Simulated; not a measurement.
# TlClO3, space group R3m: a comparison of functionals at one structure

Computed with an electronic-structure code through its Python package.

The cells in order, each with its output:

```python
import dft as az
from tabulate import tabulate
```

```python
lattice = az.Lattice.of(
    (3.05819, 1.76565, 2.9086),
    (-3.05819, 1.76565, 2.9086),
    (0.0, -3.53129, 2.9086),
)
sites = [
    ("Tl", (0.99934, 0.99934, 0.99934)),
    ("Cl", (0.51116, 0.51116, 0.51116)),
    ("O", (0.84104, 0.44423, 0.44423)),
    ("O", (0.44423, 0.44423, 0.84104)),
    ("O", (0.44423, 0.84104, 0.44423)),
]
system = az.Crystal(lattice=lattice)
for symbol, position in sites:
    system = system.atom(symbol, position)
```

```python
system.resolved().tree()["lattice"]
```

    ((3.05819, 1.76565, 2.9086), (-3.05819, 1.76565, 2.9086), (0.0, -3.53129, 2.9086))

```python
calc = (
    system.calculation()
    .occupations("fermi_dirac", width=0.05)
    .kpoints(density=3.1)
)
```

```python
rows = []
for value in ["lda", "pbesol", "blyp"]:
    summary = calc.functional(value).run(threads=1, backend="cpu").report
    rows.append((value, summary["free_energy_ev"] / len(summary["lattice"]["sites"]), summary["n_iterations"], summary["n_kpoints"]))
```

    DeckWarning: basis.ecutwfc = 420 eV, auto-derived from the records' recommended cutoffs: set by Tl (normal level)

```python
print(tabulate(rows, headers=["functional", "F/atom (eV)", "iterations", "k-points"], floatfmt=".4f", tablefmt="grid"))
```

    +--------------+---------------+--------------+------------+
    | functional   |   F/atom (eV) |   iterations |   k-points |
    +==============+===============+==============+============+
    | lda          |    -2770.0053 |            7 |         19 |
    +--------------+---------------+--------------+------------+
    | pbesol       |    -2806.6014 |            7 |         19 |
    +--------------+---------------+--------------+------------+
    | blyp         |    -2851.6711 |            7 |         19 |
    +--------------+---------------+--------------+------------+

Reading the output:
- Spin-orbit coupling, which matters for elements this heavy, is left out.
- This cell is a computed structure, which may not be the phase found in nature.
- Warnings are shown shortened and without file and line.
- Total energies of different functionals can't be compared; pressures, moments and gaps at this one structure can.
- Run time: 20 s on 1 thread of Arm Neoverse N1, with other jobs on the host, peak memory 0.38 GiB.
